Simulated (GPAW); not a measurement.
The system is Ni3Pt.

```
CELL_PARAMETERS angstrom
3.62457 0.00000 0.00000
0.00000 3.62457 0.00000
0.00000 0.00000 3.62457
ATOMIC_POSITIONS crystal
Pt 0.00000 0.00000 0.00000
Ni 0.50000 0.50000 0.00000
Ni 0.00000 0.50000 0.50000
Ni 0.50000 0.00000 0.50000
```

The cell comes from a database or a generator and needn't be the stable form of this composition.

Base run:

* Program: GPAW 26.7.0
* Functional: PBEsol
* Potentials or basis: PAW data sets generated in the run's folder for this functional
* Cutoff: 600 eV
* Basis: pw
* k mesh: 7 × 7 × 7
* Occupations: fermi-dirac, width 0.05 eV
* Spin: collinear spin, ferromagnetic start
* Starting moments: [0.0, 1.0, 1.0, 1.0] μB

Its results: pressure -3.1 GPa; net moment 2.07 μB per cell; site moments Pt +0.29; Ni +0.63 μB.

The run is repeated on the same cell with these changes: k mesh from 7 × 7 × 7 to 6 × 6 × 6. What comes out?

Pressure -2.5 GPa; net moment 2.52 μB per cell; site moments Pt +0.36; Ni +0.76 μB.

Caveats: the stock nickel data set gives pressures a few GPa off other programs.

Not every run made on this cell is shown here.

Wall times with 4 atoms in the input: PBEsol single point, 87 s; PBEsol band structure, 3.3 min. They ran on one thread of Arm Neoverse V2. This isn't a like-for-like benchmark. The hosts were shared with other jobs, which can slow a run.
